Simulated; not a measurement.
Space group P-3m1 (No. 164). a = 4.747 Å, b = 4.747 Å, c = 7.879 Å, α = 90.00°, β = 90.00°, γ = 120.00°
```tsv
atom	site	symmetry	x	y	z
Sr	1a	-3m.	0.0000	0.0000	0.0000
Mg	2d	3m.	0.3333	0.6667	0.6275
Sb	2d	3m.	0.3333	0.6667	0.2563
```

Equation of state of this SrMg2Sb2 structure (not necessarily the ground state), with shape and atoms relaxed at each volume where symmetry leaves them free. All numbers below come from DFT PBE, scalar-relativistic, plane waves, PAW.

Cutoff 420 eV; k points 9×9×4 on the computed 5-atom cell (Γ-centred); Gaussian smearing, width 0.02 eV; no spin polarisation.

| V (Å³/atom) | E − E(largest V) (meV/atom) | P (GPa) | gap on mesh (eV) |
| --- | --- | --- | --- |
| 27.058 | 34.51 | 6.29 | 0.83 |
| 27.980 | 4.06 | 4.33 | 0.89 |
| 28.903 | -15.95 | 2.66 | 0.95 |
| 29.825 | -27.05 | 1.23 | 0.99 |
| 30.748 | -30.53 | 0.01 | 1.04 |
| 31.670 | -27.48 | -1.04 | 1.06 |
| 32.593 | -18.84 | -1.94 | 1.08 |
| 33.823 | 0.00 | -2.94 | 1.10 |

Problem. Fit a third-order Birch–Murnaghan equation to E(V).

Solution. V0 = 30.75 Å³/atom, B0 = 38 GPa, B0' = 4.2.

Spin-orbit coupling is left out, which matters for the bands of heavy elements.

Wall-clock times with 5 atoms in the input, where recorded: PBE fixed-volume relaxation (7 runs), 34 to 39 s each on one thread (processor not recorded); PBE cell relaxation, 36 s on one thread of Intel Xeon Platinum 8175M (Skylake/Cascade Lake). The times give a sense of scale, and aren't a controlled comparison. Some hosts were shared, and the program was a development build.
